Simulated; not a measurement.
Crystal: MoS2.

```
Mo S
1.0
     3.22746    0.00000    0.00000
    -1.61373    2.79507    0.00000
     0.00000    0.00000    6.31247
Mo S
1 2
Direct
  0.00000 0.00000 0.50000
  0.66667 0.33333 0.74468
  0.33333 0.66667 0.25532
```

Measurements of this composition are mostly on another form, of space group No. 194.

| Property | Result |
| --- | --- |
| Program | unnamed code |
| Task | relaxation of cell and atoms |
| Functional | BLYP |
| Potentials or basis | built-in PAW |
| Cutoff | 420 eV (not typed: the program's choice for these potentials) |
| k mesh | 9 × 9 × 4 |
| Occupations | fermi-dirac, width 0.05 eV |
| Spin | no spin polarisation |

At the start: volume 18.98 Å³/atom.

Task: How do energy, volume and symmetry change on relaxing?

Result: It ends after 26 steps and the volume is 29.81 Å³/atom (+57.0 %); space group P-3m1 (No. 164, to 0.05 Å).

The path:
| step | energy change (eV) | largest force (eV/Å) | volume (Å³) |
| --- | --- | --- | --- |
| 1 | 0.0000 | 0.6599 | 56.94 |
| 2 | -0.0882 | 0.0420 | 64.91 |
| 3 | -0.1017 | 0.0073 | 64.16 |
| 4 | -0.1065 | 0.0031 | 64.67 |
| 5 | -0.1090 | 0.0066 | 65.89 |
| 6 | -0.1104 | 0.0030 | 67.43 |
| 7 | -0.1105 | 0.0060 | 67.89 |
| 8 | -0.1151 | 0.0058 | 67.89 |
| 9 | -0.1172 | 0.0101 | 69.37 |
| 10 | -0.1198 | 0.0749 | 72.25 |
| 11 | -0.1210 | 0.0092 | 73.52 |
| 12 | -0.1208 | 0.0672 | 76.44 |
| 13 | -0.1213 | 0.0008 | 76.10 |
| 14 | -0.1214 | 0.0021 | 75.70 |
| 15 | -0.1237 | 0.0023 | 75.70 |
| 16 | -0.1249 | 0.0096 | 77.55 |
| 17 | -0.1261 | 0.0471 | 80.48 |
| 18 | -0.1261 | 0.0631 | 83.42 |
| 19 | -0.1265 | 0.0177 | 82.69 |
| 20 | -0.1265 | 0.0009 | 83.00 |
| 21 | -0.1279 | 0.0008 | 83.00 |
| 22 | -0.1284 | 0.0144 | 84.87 |
| 23 | -0.1288 | 0.0421 | 87.85 |
| 24 | -0.1289 | 0.0181 | 89.08 |
| 25 | -0.1289 | 0.0042 | 89.42 |
| 26 | -0.1297 | 0.0041 | 89.42 |

Final structure:
```
Mo S
1.0
     3.30981    0.00000    0.00000
    -1.65491    2.86638    0.00000
     0.00000    0.00000    9.42545
Mo S
1 2
Direct
  0.00000 0.00000 0.50000
  0.66667 0.33333 0.66517
  0.33333 0.66667 0.33483
```

Caveat: the volume moved by over 15 %; the plane-wave basis is chosen anew once the cell has moved, so the energies of steps on either side of that aren't comparable; this functional lacks dispersion, which binds the layers, so the pressure and a relaxed spacing across them are unreliable, and here the layers came unbound; the PAW data sets come from PBE, with cores solved anew for the run's functional, which leaves a small shift of forces and pressure.

Cost: the BLYP cell relaxation behind this (3 atoms in its input) needed 69 s (wall time) on 2 threads of Intel Xeon at 2.5 GHz (Skylake/Cascade Lake), with a peak memory of 0.42 GiB. Command: `dft run input.yaml --threads 2 --pin off --max-ram 5632MiB --backend cpu --events-out ev --progress --plain --runs-dir out`. The host was shared with other jobs. The program was a development build.
